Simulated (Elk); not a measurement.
# Fe L3-edge absorption of TiFe

```
Ti Fe
1.0
     2.93868    0.00000    0.00000
     0.00000    2.93868    0.00000
     0.00000    0.00000    2.93868
Ti Fe
1 1
Direct
  0.00000 0.00000 0.00000
  0.50000 0.50000 0.50000
```

Atoms are numbered in the order listed.

The conventional cell has a = 2.939 Å, b = 2.939 Å, c = 2.939 Å, α = 90.00°, β = 90.00°, γ = 90.00°. Ti (atom 1) is surrounded by 8 Fe at 2.54 Å. Fe (atom 2) is surrounded by 8 Ti at 2.54 Å.

The cell is the one relaxed in the Materials Project (mp-305), not relaxed further here; entries there can be hypothetical.

Spin polarisation is left out, and whether a magnetic state lies lower isn't shown here.

Theory: Elk 11.2.3 with local patches, DFT, PBE, all-electron APW+lo, Dirac cores, scalar-relativistic bands with second-variational spin-orbit coupling.

Settings: a Γ-centred 10×10×10 k mesh, Fermi–Dirac smearing of 0.272 eV, R·Kmax = 8 on the mean sphere radius, lmax = 10, no spin polarisation; no run of a second program bears this one out, and levels, gaps and moments can depend on Elk's basis and start; second-variational spin–orbit splittings of p shells run somewhat low.

The Fe 2p shell is put among the bands by a local orbital, and Im ε is summed over dipole transitions between independent particles: no core hole and no many-body shifts, Lorentzian width 0.27 eV, then smoothed by a Gaussian of σ = 0.45 eV. The mean is that of the xx, yy and zz components. Energies count from the threshold (the core level to the lowest empty state), 687 eV on the Kohn–Sham scale; measured edges lie higher. Transitions from the deeper spin–orbit partner start 12.3 eV higher and lie outside the range shown. Heights depend on the basis, and the smearing of the occupations adds weight just under the threshold. Peak positions grow less certain, by 1 to 2 eV, past some 12 eV over an onset, and fine ripples come from the finite k mesh.

Task: Where do the distinct peaks (prominence of 5 units or more within the range shown) of the orientation-averaged spectrum lie (height, with the largest as 100)?

Result: 1.1 eV (100).

Task: Tabulate the spectrum, scaled to 100 at the maximum of the mean.

Result: 
| E − threshold (eV) | mean |
| --- | --- |
| -1.4 | 7 |
| -0.7 | 15 |
| 0.0 | 40 |
| 0.6 | 86 |
| 1.3 | 97 |
| 2.0 | 66 |
| 2.6 | 46 |
| 3.3 | 38 |
| 3.9 | 21 |
| 4.6 | 13 |
| 5.3 | 11 |
| 5.9 | 9 |
| 6.6 | 8 |
| 7.2 | 7 |
| 7.9 | 5 |
| 8.6 | 5 |
| 9.2 | 8 |
| 9.9 | 13 |
| 10.6 | 15 |
| 11.2 | 15 |

The Elk run behind this (2 atoms in its input) took 3.3 min on one thread of Arm Neoverse V2. Command: `OMP_NUM_THREADS=1 elk`. The host was shared with other jobs, which can slow a run.
